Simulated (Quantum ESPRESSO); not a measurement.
## CoH under changes of volume

One of the cells (6.260 Å³/atom); the others are scaled copies at fixed shape and fractional positions:

```
CELL_PARAMETERS angstrom
0.00000 1.84296 1.84296
1.84296 0.00000 1.84296
1.84296 1.84296 0.00000
ATOMIC_POSITIONS crystal
Co 0.00000 0.00000 0.00000
H 0.50000 0.50000 0.50000
```

The cell comes from a database or a generator and needn't be the stable form of this composition.

| Property | Result |
| --- | --- |
| Program | Quantum ESPRESSO 7.5 |
| Functional | PBE |
| Potentials or basis | SSSP 1.3 efficiency PBE |
| Cutoff | 816 eV |
| Density cutoff | 6531 eV |
| k mesh | 12 × 12 × 12 |
| Occupations | fermi-dirac, width 0.05 eV |
| Spin | collinear spin, ferromagnetic start |
| Starting moments | [2.0, 0.0] μB |

```tsv
volume (Å³/atom)	energy over the lowest point (meV/atom)	pressure (GPa)	moment (μB per cell)
5.884	24.33	18.8	1.15
6.009	?	?	?
6.134	4.25	7.5	1.19
6.260	0.36	2.7	1.20
6.385	0.00	-1.5	1.22
6.510	2.78	-5.2	1.25
6.635	8.25	-8.3	1.29
```

Task: What does the run at 6.009 Å³/atom give?

Result: Energy over the lowest point 12.08 meV/atom; pressure 12.8 GPa; moment 1.17 μB per cell.

Worked out: A Birch-Murnaghan fit of order 3 (a polynomial in V^(-2/3)) to the other rows has its minimum at 6.33 Å³/atom with B0 = V·E''(V) = 211 GPa and B' = 5.1. It gives 12.06 meV/atom at 6.009 Å³/atom, against the run's 12.08, and -dE/dV = 12.8 GPa, against 12.8. A parabola through the other rows of the moment, of slope 0.112 μB per Å³/atom there, gives 1.16 μB, against the run's 1.17.

Energies are extrapolated to zero smearing.

Time and hardware: 7 timed runs behind this (PBE single point; inputs of 2 atoms) took 27 to 31 s of wall time each (median 30 s), on one thread of Arm Neoverse V1. Launch command: `OMP_NUM_THREADS=1 pw.x -in pw.in > pw.out`. The hosts were shared with other jobs, which can slow a run.
